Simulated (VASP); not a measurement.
# Si (a cell with a defect) in VASP: notebook

One crystal, Si (a cell with a defect), is run at these levels: PBEsol; tasks: relaxation of the atoms, single point.

Program: VASP 6.6.1. These are calculated values, not measurements. Logs are shortened: lines on timing, memory, paths and dates and some standing lists are left out, and cuts for length are marked.

### 1 Starting point

The cell holds a defect, 23 atoms: a = 11.534 Å, b = 7.689 Å, c = 7.689 Å, α = 60.00°, β = 60.00°, γ = 60.00°.

### 2 Relaxation of the atoms, PBEsol, collinear spin, ferromagnetic start (atoms moved at random, drawn with an rms of 0.05 Å)

INCAR

```
SYSTEM = Si
PREC = Accurate
ENCUT = 350
EDIFF = 1E-5
ISMEAR = 0
SIGMA = 0.03
LREAL = Auto
LASPH = .True.
NELM = 120
ALGO = Normal
ISIF = 2
LWAVE = .False.
LCHARG = .False.
ISPIN = 2
MAGMOM = 0 0 0 0 0 0 0 0 0 0 0 0.75 0.75 0.75 0 0 0 0 0 0.75 0 0 0
LORBIT = 11
NUPDOWN = 3
GGA = PS
IBRION = 2
NSW = 60
EDIFFG = -0.03
NELECT = 91.0
ISYM = 0
```

KPOINTS

```
regular mesh
0
Gamma
  2 3 3
  0 0 0
```

POSCAR

```
Si
1.0
    0.0000000000      8.1555000000      8.1555000000
    5.4370000000      0.0000000000      5.4370000000
    5.4370000000      5.4370000000      0.0000000000
Si
23
Direct
    0.0023470000     -0.0119920000      0.5089870000
   -0.0027720000      0.4970060000     -0.0029330000
   -0.0075430000      0.4991880000      0.5066180000
    0.3329930000     -0.0069080000     -0.0006400000
    0.3370550000      0.0004660000      0.5011240000
    0.3315780000      0.5054460000      0.0004690000
    0.3335010000      0.4961750000      0.5101550000
    0.6644380000     -0.0008860000      0.0060870000
    0.6658940000      0.0027060000      0.4992680000
    0.6650870000      0.5050170000     -0.0037430000
    0.6690840000      0.4997530000      0.5017130000
    0.0835900000      0.1244850000      0.1293660000
    0.0777090000      0.1326520000      0.6277150000
    0.0840900000      0.6162960000      0.1313990000
    0.0799570000      0.6325470000      0.6228490000
    0.4133300000      0.1263890000      0.1324880000
    0.4151530000      0.1249570000      0.6211660000
    0.4163840000      0.6280000000      0.1287200000
    0.4173900000      0.6264830000      0.6275030000
    0.7493460000      0.1254100000      0.1203700000
    0.7479200000      0.1349730000      0.6242670000
    0.7492560000      0.6281820000      0.1263090000
    0.7537480000      0.6213590000      0.6115240000
```

Potentials or basis: VASP PAW PBE potentials, release 64 (Si).

Started as:

```console
$ cat potpaw_PBE.64/Si/POTCAR > POTCAR
$ mpirun -np 1 vasp_std > vasp.out
```

OUTCAR:

```text
SYSTEM = Si
   PREC = Accurate
   ENCUT = 350
   EDIFF = 1E-5
   ISMEAR = 0
   LREAL = Auto
   LASPH = .True.
   NELM = 120
   ISIF = 2
   ISPIN = 2
   LORBIT = 11
   NUPDOWN = 3
   GGA = PS
   IBRION = 2
   NSW = 60
   EDIFFG = -0.03
   NELECT = 91.0
   ISYM = 0

 ion  position               nearest neighbor table
   1  0.002  0.988  0.509-  15 2.23  13 2.37  12 2.38  21 2.40
   2  0.997  0.497  0.997-  22 2.34  12 2.34  15 2.35  14 2.41
   3  0.992  0.499  0.507-  23 2.25  13 2.30  14 2.36  15 2.39
   4  0.333  0.993  0.999-  18 2.29  12 2.35  17 2.37  16 2.43
   5  0.337  0.000  0.501-  17 2.27  16 2.32  19 2.35  13 2.44
   6  0.332  0.505  0.000-  14 2.33  19 2.34  18 2.37  16 2.38
   7  0.334  0.496  0.510-  17 2.33  19 2.35  15 2.39  18 2.39
   8  0.664  0.999  0.006-  20 2.31  22 2.33  16 2.36  21 2.40
   9  0.666  0.003  0.499-  17 2.36  20 2.38  21 2.39  23 2.40
  10  0.665  0.505  0.996-  18 2.34  22 2.38  20 2.38  23 2.42
  11  0.669  0.500  0.502-  23 2.25  21 2.29  22 2.36  19 2.37
  12  0.084  0.124  0.129-   2 2.34   4 2.35   1 2.38
  13  0.078  0.133  0.628-   3 2.30   1 2.37   5 2.44
  14  0.084  0.616  0.131-   6 2.33   3 2.36   2 2.41
  15  0.080  0.633  0.623-   1 2.23   2 2.35   7 2.39   3 2.39
  16  0.413  0.126  0.132-   5 2.32   8 2.36   6 2.38   4 2.43
  17  0.415  0.125  0.621-   5 2.27   7 2.33   9 2.36   4 2.37
  18  0.416  0.628  0.129-   4 2.29  10 2.34   6 2.37   7 2.39
  19  0.417  0.626  0.628-   6 2.34   7 2.35   5 2.35  11 2.37
  20  0.749  0.125  0.120-   8 2.31   9 2.38  10 2.38
  21  0.748  0.135  0.624-  11 2.29   9 2.39   8 2.40   1 2.40
  22  0.749  0.628  0.126-   8 2.33   2 2.34  11 2.36  10 2.38
  23  0.754  0.621  0.612-   3 2.25  11 2.25   9 2.40  10 2.42

IMPORTANT INFORMATION: All symmetrisations will be switched off!
NOSYMM: (Re-)initialisation of all symmetry stuff for point group C_1.

----------------------------------------------------------------------------------------

                                     Primitive cell

  volume of cell :     482.1690

  direct lattice vectors                    reciprocal lattice vectors
     0.000000000  8.155500000  8.155500000    -0.061308320  0.061308320  0.061308320
     5.437000000  0.000000000  5.437000000     0.091962479 -0.091962479  0.091962479
     5.437000000  5.437000000  0.000000000     0.091962479  0.091962479 -0.091962479

  length of vectors
    11.533618708  7.689079139  7.689079139     0.106189124  0.159283687  0.159283687

  position of ions in fractional coordinates (direct lattice)
     0.002347000  0.988008000  0.508987000
[... 165 lines left out ...]
  -------------------------------------------------------------------------------------
  Total      -10.7700354    -11.3308051    -10.7101213     -2.9843666      0.2137619      1.9539702
  in kB      -35.7872609    -37.6506171    -35.5881750     -9.9166160      0.7102998      6.4927589
  external PRESSURE =     -36.3420177 kB  Pullay stress =       0.0000000 kB
[... 152 lines left out ...]
  FREE ENERGIE OF THE ION-ELECTRON SYSTEM (eV)
  ---------------------------------------------------
  free  energy   TOTEN  =      -132.9059823678 eV

  energy  without entropy=     -132.9010462369  energy(sigma->0) =     -132.90351430

[... ionic steps 4 to 16 ...]

--------------------------------------- Ionic step       17  -------------------------------------------

 number of electron      90.9999997 magnetization       3.0000000

------------------------ aborting loop because EDIFF is reached ----------------------------------------
[... 109 lines left out ...]
--------------------------------------- Ionic step       19  -------------------------------------------

 number of electron      90.9999999 magnetization       3.0000000

 Free energy of the ion-electron system (eV)
  ---------------------------------------------------
  ext. energy  EPLUGINS =         0.00000000
  ---------------------------------------------------
  free energy    TOTEN  =      -133.01586471 eV

  energy without entropy =     -133.01122496  energy(sigma->0) =     -133.01354483

 E-fermi :   4.6852     XC(G=0):  -9.3620

 val. band max:        5.7086710542   @ k =   0.0000   0.3333   0.0000
 cond. band min:       4.7077411601   @ k =   0.0000   0.3333   0.0000
 fundamental gap:     -1.0009298942
 Fermi energy:         5.7255774451

 spin component 1

 k-point     1 :       0.0000    0.0000    0.0000
  band No.  band energies     occupation
      1      -6.5022      1.00000
      2      -5.2350      1.00000
      3      -5.0330      1.00000
      4      -4.2644      1.00000
      5      -4.1934      1.00000
      6      -4.1084      1.00000
[... 589 lines left out ...]
     56       8.5320      0.00000
     57       8.6462      0.00000
 Fermi energy:         4.6852348291

 spin component 2

 k-point     1 :       0.0000    0.0000    0.0000
  band No.  band energies     occupation
      1      -6.3940      1.00000
      2      -5.1329      1.00000
      3      -4.9128      1.00000
      4      -4.1576      1.00000
      5      -4.0761      1.00000
      6      -3.9943      1.00000
[... 589 lines left out ...]
     56       8.6397      0.00000
     57       8.7554      0.00000
 [bands above 57 left out]

------------------------ aborting loop because EDIFF is reached ----------------------------------------

  FORCE on cell =-STRESS in cart. coord.  units (eV):
  Direction    XX          YY          ZZ          XY          YZ          ZX
  --------------------------------------------------------------------------------------
  -------------------------------------------------------------------------------------
  Total      -15.0856462    -15.7078818    -15.7930051     -0.5132084      0.6151903     -0.3090271
  in kB      -50.1274078    -52.1950061    -52.4778586     -1.7053168      2.0441877     -1.0268521
  external PRESSURE =     -51.6000908 kB  Pullay stress =       0.0000000 kB
[... 38 lines left out ...]
  FREE ENERGIE OF THE ION-ELECTRON SYSTEM (eV)
  ---------------------------------------------------
  free  energy   TOTEN  =      -133.0158647105 eV

  energy  without entropy=     -133.0112249594  energy(sigma->0) =     -133.01354483

 reached required accuracy - stopping structural energy minimisation

 total charge

# of ion       s       p       d       tot
------------------------------------------
    1        0.758   0.899   0.000   1.657
    2        0.758   0.901   0.000   1.658
    3        0.758   0.899   0.000   1.657
    4        0.757   0.906   0.000   1.662
    5        0.755   0.911   0.000   1.666
    6        0.755   0.913   0.000   1.668
[... 15 lines left out ...]
   22        0.756   0.913   0.000   1.669
   23        0.756   0.913   0.000   1.669
--------------------------------------------------
tot         17.544  20.470   0.000  38.014

 magnetization (x)

# of ion       s       p       d       tot
------------------------------------------
    1        0.004   0.023   0.000   0.027
    2        0.003   0.023   0.000   0.026
    3        0.004   0.023   0.000   0.026
    4        0.005   0.040   0.000   0.045
    5        0.002   0.032   0.000   0.034
    6        0.002   0.031   0.000   0.033
[... 15 lines left out ...]
   22        0.001   0.034   0.000   0.035
   23        0.001   0.036   0.000   0.037
--------------------------------------------------
tot          0.185   1.034   0.000   1.219
```

OSZICAR:

```text
N       E                     dE             d eps       ncg     rms          rms(c)
DAV:   1     0.172690749404E+03    0.17269E+03   -0.27455E+04  2360   0.925E+02
DAV:   2    -0.116451194369E+03   -0.28914E+03   -0.27728E+03  2928   0.158E+02
[... 123 lines left out ...]
DAV:   4    -0.133014906532E+03    0.98884E-05   -0.41558E-05  2520   0.207E-02
  18 F= -.13301491E+03 E0= -.13301239E+03  d E =-.302838E-02  mag=     3.0000
       N       E                     dE             d eps       ncg     rms          rms(c)
DAV:   1    -0.133015707297E+03   -0.79088E-03   -0.45236E-02  2378   0.670E-01    0.981E-02
DAV:   2    -0.133015894267E+03   -0.18697E-03   -0.23429E-03  2944   0.162E-01    0.432E-02
DAV:   3    -0.133015869509E+03    0.24759E-04   -0.10463E-04  2824   0.352E-02    0.249E-02
DAV:   4    -0.133015864711E+03    0.47984E-05   -0.22563E-05  1912   0.154E-02
  19 F= -.13301586E+03 E0= -.13301354E+03  d E =-.958179E-03  mag=     3.0000
```

CONTCAR:

```text
Si
   1.00000000000000
     0.0000000000000000    8.1555000000000000    8.1555000000000000
     5.4370000000000003    0.0000000000000000    5.4370000000000003
     5.4370000000000003    5.4370000000000003    0.0000000000000000
  Si
    23
Direct
     0.9988644568196917    0.0014391753154177    0.5015369956374441
     0.9986868252762925    0.5000029894086657    0.0019600088089616
     0.0000260105860472    0.4981590471738072    0.5009812638449583
     0.3295015959813825    0.0000167494329164    0.0008067768532833
     0.3281206651984724    0.0014208618941822    0.5058562796567109
     0.3288787155704308    0.5036101292929285    0.0022956413510873
[... 15 lines left out ...]
     0.7485285984071034    0.6289624614601381    0.1233880794342555
     0.7496673362401933    0.6267778508368163    0.6265120038632432

  0.00000000E+00  0.00000000E+00  0.00000000E+00
  0.00000000E+00  0.00000000E+00  0.00000000E+00
  0.00000000E+00  0.00000000E+00  0.00000000E+00
  0.00000000E+00  0.00000000E+00  0.00000000E+00
  0.00000000E+00  0.00000000E+00  0.00000000E+00
  0.00000000E+00  0.00000000E+00  0.00000000E+00
[... 15 lines left out ...]
  0.00000000E+00  0.00000000E+00  0.00000000E+00
  0.00000000E+00  0.00000000E+00  0.00000000E+00
```

It took 40 min on 1 thread of Intel Xeon 6975P-C (Granite Rapids), shared host; peak memory 0.6 GiB.

What came out:

| Property | Result |
| --- | --- |
| Free energy | -133.0159 eV |
| Energy gained by relaxing | 23.5 meV/atom |
| Ionic steps | 19 |
| Largest force after relaxing | 0.028 eV/Å |
| Net moment | 3.00 μB per cell |
| Site moments | Si +0.03, +0.04, +0.13, +0.05, +0.18 μB |
| Valence electrons inside the program's atomic spheres | Si 1.66, 1.67, 1.59, 1.60, 1.65, 1.61 |

Forces in eV/Å, atoms in the order of the input:
```
Si   0.001  0.004 -0.002
Si   0.004  0.002  0.005
Si  -0.002 -0.006 -0.001
Si  -0.007  0.005  0.008
Si   0.002 -0.004 -0.006
Si  -0.005  0.001  0.002
Si  -0.008  0.012  0.009
Si  -0.002  0.001  0.000
Si  -0.005 -0.008  0.004
Si  -0.007  0.010 -0.010
Si   0.009 -0.009 -0.010
Si  -0.005 -0.007 -0.003
Si   0.005  0.017 -0.003
Si   0.014 -0.017  0.016
Si  -0.001  0.004  0.005
Si   0.003  0.002  0.004
Si  -0.007  0.001 -0.001
Si  -0.004  0.002  0.002
Si   0.008 -0.002  0.000
Si  -0.017  0.016  0.012
Si   0.007 -0.012 -0.006
Si   0.008 -0.003 -0.016
Si   0.011 -0.008 -0.007
```

Step by step:
| step | energy change (eV) | largest force (eV/Å) | pressure (GPa) |
| --- | --- | --- | --- |
| 1 | 0.0000 | 1.7750 | -3.63 |
| 2 | -0.4315 | 0.4263 | -3.94 |
| 3 | -0.4315 | 0.4189 | -3.94 |
| 4 | -0.4580 | 0.1480 | -4.00 |
| 5 | -0.4601 | 0.1727 | -4.02 |
| 6 | -0.4682 | 0.1513 | -4.09 |
| 7 | -0.4791 | 0.2712 | -4.30 |
| 8 | -0.4848 | 0.2942 | -4.37 |
| 9 | -0.5006 | 0.2955 | -4.55 |
| 10 | -0.5104 | 0.2822 | -4.88 |
| 11 | -0.5203 | 0.1975 | -5.01 |
| 12 | -0.5235 | 0.2104 | -5.14 |
| 13 | -0.5291 | 0.1425 | -5.13 |
| 14 | -0.5336 | 0.1104 | -5.11 |
| 15 | -0.5362 | 0.0859 | -5.11 |
| 16 | -0.5374 | 0.0602 | -5.10 |
| 17 | -0.5391 | 0.0417 | -5.12 |
| 18 | -0.5404 | 0.0489 | -5.14 |
| 19 | -0.5414 | 0.0277 | -5.16 |

Final structure:
```
Si
1.0
     0.00000    8.15550    8.15550
     5.43700    0.00000    5.43700
     5.43700    5.43700    0.00000
Si
23
Direct
  0.99886 0.00144 0.50154
  0.99869 0.50000 0.00196
  0.00003 0.49816 0.50098
  0.32950 0.00002 0.00081
  0.32812 0.00142 0.50586
  0.32888 0.50361 0.00230
  0.33193 0.50025 0.50102
  0.66538 0.00527 0.00546
  0.66896 0.00300 0.49279
  0.66846 0.49391 0.00270
  0.66685 0.50035 0.50053
  0.07809 0.12124 0.12247
  0.07728 0.11918 0.64525
  0.07856 0.63853 0.12222
  0.08078 0.62619 0.62682
  0.41213 0.12645 0.12854
  0.41795 0.12368 0.62420
  0.41767 0.62357 0.12447
  0.41609 0.62533 0.62621
  0.76857 0.11717 0.11575
  0.74857 0.12320 0.62900
  0.74853 0.62896 0.12339
  0.74967 0.62678 0.62651
```

Caveat: the cell is charged against a uniform background, so pressure and absolute levels hang on convention; the PAW data sets were made with another functional, which shifts forces and pressure a little; the total moment is fixed, so each spin has its own Fermi level.

### 3 Single point, PBEsol, collinear spin, ferromagnetic start

INCAR

```
ALGO     = Normal         # electronic algorithm
EDIFF    = 1E-5           # SCF threshold, eV
ENCUT    = 350            # plane-wave cutoff, eV
GGA      = PS             # functional
ISIF     = 2              # what is computed and relaxed
ISMEAR   = 0              # smearing method
ISPIN    = 2              # spin polarisation
ISYM     = 0            
LASPH    = T              # aspherical terms in the spheres
LCHARG   = F              # write CHGCAR
LORBIT   = 11             # projections on sites
LREAL    = Auto         
LWAVE    = F              # write WAVECAR
MAGMOM   = 0 0 0 0 0 0 0 0 0 0 0 0.75 0.75 0.75 0 0 0 0 0 0.75 0 0 0 # initial moments
NELECT   = 91.0         
NELM     = 120            # most SCF steps
PREC     = Accurate       # precision mode
SIGMA    = 0.03           # smearing width, eV
```

KPOINTS

```
k-points
0
Gamma
  2 3 3
```

POSCAR

```
Si                                      
1.0
    0.0000000000      8.1555000000      8.1555000000
    5.4370000000      0.0000000000      5.4370000000
    5.4370000000      5.4370000000      0.0000000000
  Si            
    23
Direct
     0.9988644568196917    0.0014391753154177    0.5015369956374441
     0.9986868252762925    0.5000029894086657    0.0019600088089616
     0.0000260105860472    0.4981590471738072    0.5009812638449583
     0.3295015959813825    0.0000167494329164    0.0008067768532833
     0.3281206651984724    0.0014208618941822    0.5058562796567109
     0.3288787155704308    0.5036101292929285    0.0022956413510873
     0.3319312607703607    0.5002483184498751    0.5010233986768526
     0.6653767668820303    0.0052745565898838    0.0054637925808149
     0.6689580717198303    0.0030007153929532    0.4927922539234638
     0.6684577437439820    0.4939120254727055    0.0027041354402581
     0.6668523507054381    0.5003509501132005    0.5005318949842036
     0.0780923003325485    0.1212427474909649    0.1224676497945939
     0.0772846807069325    0.1191776817867637    0.6452534273289368
     0.0785597890804587    0.6385303570081797    0.1222160938342495
     0.0807788606520326    0.6261883057606593    0.6268245094187149
     0.4121305135648169    0.1264466098089826    0.1285351497160109
     0.4179494548400054    0.1236761407385754    0.6241992403120576
     0.4176653631701792    0.6235698286035817    0.1244689595496001
     0.4160863581506093    0.6253264632180020    0.6262101881316680
     0.7685669915000769    0.1171658970219881    0.1157546373521775
     0.7485702901010900    0.1232041377288230    0.6289986195064728
     0.7485285984071034    0.6289624614601381    0.1233880794342555
     0.7496673362401933    0.6267778508368163    0.6265120038632432
```

Potentials or basis: VASP PAW PBE potentials, release 64 (Si).

Started as:

```console
$ cat potpaw_PBE.64/Si/POTCAR > POTCAR
$ mpirun -np 1 vasp_std > vasp.out
```

Run time: 4.3 min. Hardware: 1 thread of Intel Xeon 6975P-C (Granite Rapids), shared host; peak memory 0.59 GiB.

The run converged. Its results:

| Quantity | Value |
| --- | --- |
| Free energy | -133.8231 eV |
| Largest force | 0.442 eV/Å |
| Band gap on the k mesh | none (metal or under the smearing width) |
| Net moment | 0.06 μB per cell |
| Valence electrons inside the program's atomic spheres | Si 1.66, 1.67, 1.60, 1.59, 1.68, 1.65 |

Forces in eV/Å, atoms in the order of the input:
```
Si  -0.046  0.101 -0.080
Si  -0.046 -0.080  0.106
Si   0.221 -0.030 -0.022
Si  -0.111  0.098  0.105
Si   0.007  0.226 -0.059
Si  -0.001 -0.055  0.237
Si   0.020  0.001 -0.005
Si  -0.235  0.186  0.195
Si  -0.078  0.293  0.040
Si  -0.083  0.048  0.290
Si   0.021 -0.010 -0.012
Si   0.268 -0.006 -0.010
Si  -0.066 -0.433  0.054
Si  -0.061  0.051 -0.434
Si  -0.047  0.051  0.054
Si   0.220 -0.116 -0.114
Si   0.048 -0.219  0.084
Si   0.053  0.085 -0.221
Si  -0.064 -0.021 -0.019
Si  -0.110 -0.040 -0.049
Si   0.069 -0.158  0.036
Si   0.074  0.039 -0.168
Si  -0.054 -0.012 -0.007
```

Levels at points of the mesh, in eV from the Fermi level:
Spin up:
| k point | band 43 | band 44 | band 45 | band 46 | band 47 | band 48 | band 49 | band 50 |
| --- | --- | --- | --- | --- | --- | --- | --- | --- |
| (0.00, 0.00, 0.00) | -0.22 | 0.09 | 0.13 | 0.97 | 1.16 | 1.19 | 1.37 | 1.45 |
| (0.50, 0.00, 0.00) | -0.37 | 0.00 | 0.01 | 0.01 | 1.07 | 1.13 | 1.16 | 1.25 |
Spin down:
```
           k point  band 44  band 45  band 46  band 47  band 48  band 49
(0.00, 0.00, 0.00)     0.10     0.13     0.97     1.17     1.19     1.38
(0.50, 0.00, 0.00)     0.00     0.01     0.01     1.07     1.13     1.16
```

Caveat: the cell is charged against a uniform background, so pressure and absolute levels hang on convention; the PAW data sets were made with another functional, which shifts forces and pressure a little; the cell was measured hot, at 618 K.
